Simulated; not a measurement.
LiCd: how the k-point mesh moves the results

These are results of DFT PBE, scalar-relativistic, plane waves, PAW, not measurements.

```
CELL_PARAMETERS angstrom
0.00000 3.33242 3.33242
3.33242 0.00000 3.33242
3.33242 3.33242 0.00000
ATOMIC_POSITIONS crystal
Li 0.25000 0.25000 0.25000
Li 0.00000 0.00000 0.00000
Cd 0.75000 0.75000 0.75000
Cd 0.50000 0.50000 0.50000
```

```
plane-wave cutoff : 420 eV
occupation rule   : Gaussian smearing, 0.1 eV
spin treatment    : unpolarised
```

The atoms are held and the k-point mesh is swept. Energies are extrapolated to zero smearing and count from the reference run, 18×18×18. The cell isn't necessarily relaxed at this level. The meshes are Γ-centred. Pressure is positive in compression.

(1) Tried: 1×1×1, 2×2×2, 4×4×4, 6×6×6, 8×8×8, 10×10×10, 12×12×12, 14×14×14, 16×16×16, 18×18×18. From which k-point mesh on does the energy per atom stay within 100, 10 and 1 meV of the reference?

## Answers

(1) 4×4×4 for 100 meV, 4×4×4 for 10 meV, 10×10×10 for 1 meV. The reference itself isn't shown to be converged.

| mesh | ΔE (meV/atom) | P (GPa) | irreducible points |
| --- | --- | --- | --- |
| 1×1×1 | 3883 | 21.74 | 1 |
| 2×2×2 | 155 | -0.55 | 3 |
| 4×4×4 | -3.18 | 1.06 | 8 |
| 6×6×6 | 7.00 | 1.28 | 16 |
| 8×8×8 | -2.23 | 1.05 | 29 |
| 10×10×10 | -0.39 | 1.20 | 47 |
| 12×12×12 | 0.96 | 1.12 | 72 |
| 14×14×14 | -0.27 | 1.15 | 104 |
| 16×16×16 | -0.55 | 1.14 | 145 |
| 18×18×18 | 0.00 | 1.14 | 195 |

Timing: 10 timed runs behind this (PBE single point; inputs of 4 atoms) took 0.42 to 9 s of wall time each (median 2 s), on 2 threads (processor not recorded). The program was a development build.
